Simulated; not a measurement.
## Calculated ⁴³Ca NMR of the central transition for CaMg3Si4O12

Cell: a computed structure from the Materials Project (it need not be an observed phase).

```
Ca Mg Si O
1.0
     4.93939   -4.49763    0.00000
     4.93939    4.49763    0.00000
    -1.61887    0.00000    5.06440
Ca Mg Si O
1 3 4 12
Direct
  0.70030 0.29970 0.50000
  0.09339 0.90661 0.50000
  0.90465 0.09535 0.00000
  0.25438 0.74562 0.00000
  0.20041 0.38315 0.50032
  0.61686 0.79959 0.49968
  0.80444 0.61670 0.00735
  0.38330 0.19556 0.99265
  0.02860 0.20944 0.39806
  0.79056 0.97140 0.60194
  0.97610 0.79181 0.10542
  0.20819 0.02390 0.89458
  0.13233 0.61977 0.61030
  0.38023 0.86767 0.38971
  0.88932 0.38403 0.92332
  0.61597 0.11068 0.07667
  0.33634 0.36488 0.26419
  0.63513 0.66366 0.73581
  0.67453 0.62503 0.24216
  0.37497 0.32547 0.75784
```

Sites (sets of like atoms) are named by element and the number of their first atom in this list.

The numbers come from a DFT calculation (r2SCAN, plane waves and PAW, scalar-relativistic, 500 eV cutoff, Γ-centred 3×3×4 k-points, Fermi–Dirac smearing 0.02 eV).

⁴³Ca has I = 7/2 and Q = -40.80 mb (Pyykkö 2018); at 11.7 T its Larmor frequency is ν₀ = 33.6 MHz. Only the quadrupole interaction is simulated: positions count from each site's isotropic chemical shift, and shift anisotropy, dipolar and J coupling are left out.

Task: What does the ⁴³Ca spectrum (static powder) show for each site?

Result: 

```csv
site,first shell,C_Q (MHz),η,P_Q (MHz),δ_QIS (ppm),breadth (kHz)
Ca,8 O at 2.29–2.79 Å,-4.85,0.85,5.40,-66.0,16.5
```

δ_QIS = −(ν_Q²/30ν₀²)[I(I+1) − 3/4](1 + η²/3) × 10⁶ ppm with ν_Q = 3|C_Q|/[2I(2I−1)]; it falls as 1/B₀² in ppm, and the breadth as 1/B₀ in kHz.

At this cell the r2SCAN pressure is -6 GPa, so with r2SCAN the cell would shrink if it were relaxed. The entry's cell may itself be off. The largest force is 0.5 eV/Å, so the atoms aren't at the calculated equilibrium and relaxing them would move these values.

Time and hardware: the run behind this (20 atoms in its input) took 32 s (wall time) on one thread of AMD EPYC 9R45 (Zen 5). Command: `dft run input.yaml --threads 1 --pin off --max-ram 2560MiB --backend cpu --events-out ev --progress --plain --runs-dir out`. The host was shared, so the time is rough. The program was a development build.
